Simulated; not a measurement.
NbAgO3:

```xyz
5
Lattice="4.0240 0.0000 0.0000 0.0000 4.0240 0.0000 0.0000 0.0000 4.0240" Properties=species:S:1:pos:R:3 pbc="T T T"
Ag    2.0120    2.0120    2.0120
Nb    0.0000    0.0000    0.0000
O     0.0000    0.0000    2.0120
O     0.0000    2.0120    0.0000
O     2.0120    0.0000    0.0000
```

The cell comes from a database or a generator and needn't be the stable form of this composition.

Base run:

```yaml
Program: an electronic-structure code
Functional: PBEsol
Potentials_or_basis: built-in PAW
Cutoff: "420 eV (not typed: the program's choice for these potentials)"
k_mesh: 7 × 7 × 7
Occupations: fermi-dirac, width 0.05 eV
Spin: no spin polarisation
```

Its results: band gap on the k mesh 1.41 eV, indirect (least direct gap 1.58 eV); pressure -10.3 GPa.

The run is repeated on the same cell with these changes: functional from PBEsol to PBE. What comes out?

Band gap on the k mesh 1.47 eV, indirect (least direct gap 1.64 eV); pressure -4.3 GPa.

PBE binds less tightly than PBEsol, so the same cell stands under more pressure.

Caveats: the k mesh misses the band edges, so the gap on the mesh is wider than the one along the path; the PAW data sets come from PBE, with cores solved anew for the run's functional, which leaves a small shift of forces and pressure (some runs).

Wall-clock times with 5 atoms in the input: PBE band structure, 4.9 s; PBEsol band structure, 5.3 s. They ran on 2 threads of AMD EPYC 7R43 (Zen 3). Launch command: `dft run input.yaml --threads 2 --pin off --max-ram 5632MiB --backend cpu --events-out ev --progress --plain --runs-dir out`. The times give a sense of scale, and aren't a controlled comparison. The hosts were shared, and the program was a development build.
